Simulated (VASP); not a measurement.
The system is Li2H2SO5.

```
CELL_PARAMETERS angstrom
5.55589 0.00000 0.00000
0.00000 4.90399 0.00000
-2.43275 0.00000 7.90372
ATOMIC_POSITIONS crystal
Li 0.43973 0.01058 0.60510
Li 0.30331 0.50097 0.99321
Li 0.56027 0.51058 0.39490
Li 0.69669 0.00097 0.00679
H 0.00494 0.36653 0.44037
H 0.96971 0.61452 0.30954
H 0.99506 0.86653 0.55963
H 0.03029 0.11452 0.69046
S 0.70668 0.49737 0.79151
S 0.29332 0.99737 0.20849
O 0.56480 0.38742 0.62161
O 0.43521 0.88742 0.37839
O 0.08711 0.03698 0.59818
O 0.39901 0.87608 0.07802
O 0.67314 0.79971 0.79031
O 0.32686 0.29971 0.20969
O 0.60099 0.37608 0.92198
O 0.91289 0.53698 0.40182
O 0.97639 0.42465 0.82861
O 0.02361 0.92465 0.17139
```

The cell comes from a database or a generator and needn't be the stable form of this composition.

Base run:

```yaml
Program: VASP 6.6.1
Functional: r2SCAN
Potentials_or_basis: VASP PAW PBE potentials, release 64 (Li_sv, H, S, O)
Cutoff: 520 eV
k_mesh: 4 × 4 × 3
Occupations: fermi-dirac, width 0.02 eV
Spin: no spin polarisation
```

Its results: band gap on the k mesh 6.21 eV, direct; largest force 0.620 eV/Å.

Q: The run is repeated on the same cell with these changes: functional from r2SCAN to PBE; further incar settings from LREAL = Auto; ALGO = Normal; EDIFF = 1e-08; NBANDS = 60 to LREAL = Auto; ALGO = Fast; EDIFF = 1e-08; NBANDS = 60. What comes out?

A: Band gap on the k mesh 5.60 eV, direct; largest force 0.086 eV/Å.

Caveats: an odd mesh through Γ misses points on the zone boundary, where band edges often lie; the PAW data sets were made with another functional, which shifts forces and pressure a little (some runs).

Of two timed runs behind this (inputs of 20 atoms), the shorter needed 8.6 min of wall time and the longer 18 min, on one MPI rank of AMD EPYC 9R45 (Zen 5). Launch command: `mpirun -np 1 vasp_std > vasp.out`. The hosts were shared with other jobs.
